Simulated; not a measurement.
**ScAs (Fm-3m): from strained cells to moduli**

```
Sc As
1.0
     0.00000    2.70519    2.70519
     2.70519    0.00000    2.70519
     2.70519    2.70519    0.00000
Sc As
1 1
Direct
  0.00000 0.00000 0.00000
  0.50000 0.50000 0.50000
```

Conventional cell: a = 5.410 Å, b = 5.410 Å, c = 5.410 Å, α = 90.00°, β = 90.00°, γ = 90.00°. Around Sc (atom 1) lie 6 As at 2.71 Å. As (atom 2) is surrounded by 6 Sc at 2.71 Å.

Computed, not measured; unless marked otherwise by PBEsol, all-electron LAPW, scalar-relativistic. k mesh 14×14×14, Fermi-Dirac smearing of 0.100 eV, basis error target 1 meV/atom. The cell was relaxed by PAW under this functional.

The cell is cubic and carries a residual pressure of 0.00 GPa at this level. Each strain component that symmetry leaves independent is applied at ±0.005, the ions relax wherever a strain frees them, and the stress (tension positive, GPa) is read. Shears are engineering strains, γ = 2ε.

```json
{"strain": "xx", "size": "-0.005", "σxx": "-1.1000", "σyy": "-0.1621", "σzz": "-0.1621", "σyz": "0.0000", "σxz": "0.0000", "σxy": "0.0000"}
{"strain": "xx", "size": "+0.005", "σxx": "1.0338", "σyy": "0.1594", "σzz": "0.1594", "σyz": "0.0000", "σxz": "0.0000", "σxy": "0.0000"}
{"strain": "yz", "size": "-0.005", "σxx": "-0.0008", "σyy": "-0.0008", "σzz": "-0.0008", "σyz": "-0.2044", "σxz": "0.0000", "σxy": "0.0000"}
{"strain": "yz", "size": "+0.005", "σxx": "-0.0008", "σyy": "-0.0008", "σzz": "-0.0008", "σyz": "0.2044", "σxz": "0.0000", "σxy": "0.0000"}
```

A central difference gives one constant, for example C11 ≈ (1.0338 − (-1.1000))/(0.01) = 213.4 GPa; the program then imposes the crystal's symmetry on the whole matrix.

Q: What are the independent elastic constants?

A: C11 = 213.4, C12 = 32.2, C44 = 40.9 GPa.

Q: Do they meet the Born conditions?

A: C11 − C12 = 181.2, C11 + 2C12 = 277.7 and C44 = 40.9 GPa must all be positive, so the crystal is elastically stable; that says nothing yet of its phonons.

Q: What moduli does a random aggregate of grains have?

A: B = (C11 + 2C12)/3 = 92.6 GPa. G_V = (C11 − C12 + 3C44)/5 = 60.8 and G_R = 5(C11 − C12)C44/(4C44 + 3(C11 − C12)) = 52.4, so G_H = 56.6 GPa. Then E = 9BG/(3B + G) = 141.0 GPa, ν = (3B − 2G)/(6B + 2G) = 0.246 and B/G = 1.64, on the brittle side of Pugh's 1.75 (a rule of thumb).

Q: With the density of 5.028 g/cm³, how fast does sound travel, and what Debye temperature follows?

A: 

```tsv
direction	slow (m/s)	middle (m/s)	fast (m/s)
[100]	2851	2851	6515
[110]	2851	4245	5705
[111]	3837	3837	5408
```

The mean of v⁻³ over directions and branches gives v_m = 3664 m/s and θ_D = (ħ/k_B) v_m (6π²n)^(1/3) = 403 K, n being atoms per volume. Young's modulus spans 107 to 205 GPa over directions, and the universal anisotropy index is 0.80.

Q: How far do the constants move if PAW replaces LAPW in the same cell?

A: 

```csv
constant,LAPW (GPa),PAW (GPa),difference
C11,213.4,213.4,0.0
C12,32.2,32.2,0.0
C44,40.9,40.8,-0.1
```

Q: How do the constants change if the ions are clamped to the homogeneous strain?

A: None moves by more than 0.3 GPa: by symmetry a homogeneous strain puts no force on these sites.

Q: What happens at 20 GPa (cell relaxed there)?

A: The volume falls to 0.8535 of its value, and C11 = 396.3, C12 = 49.4, C44 = 38.6 GPa (slopes of the stress), in this structure whether or not another phase takes over.

Keep in mind: responses of metals move with mesh and smearing; the frozen-core PAW files of the compared runs were fitted under PBE, their cores solved anew for this functional.

Run times: 4 timed runs behind this (PBEsol elastic-constant; inputs of 2 atoms) took 58 s to 5.2 min of wall time each, on one thread of Intel Xeon Platinum 8259CL (Skylake/Cascade Lake). Launch command: `dft run input.yaml --threads 1 --pin off --max-ram 2560MiB --backend cpu --events-out ev --progress --plain --runs-dir out`. The hosts were shared with other jobs. The program was a development build.
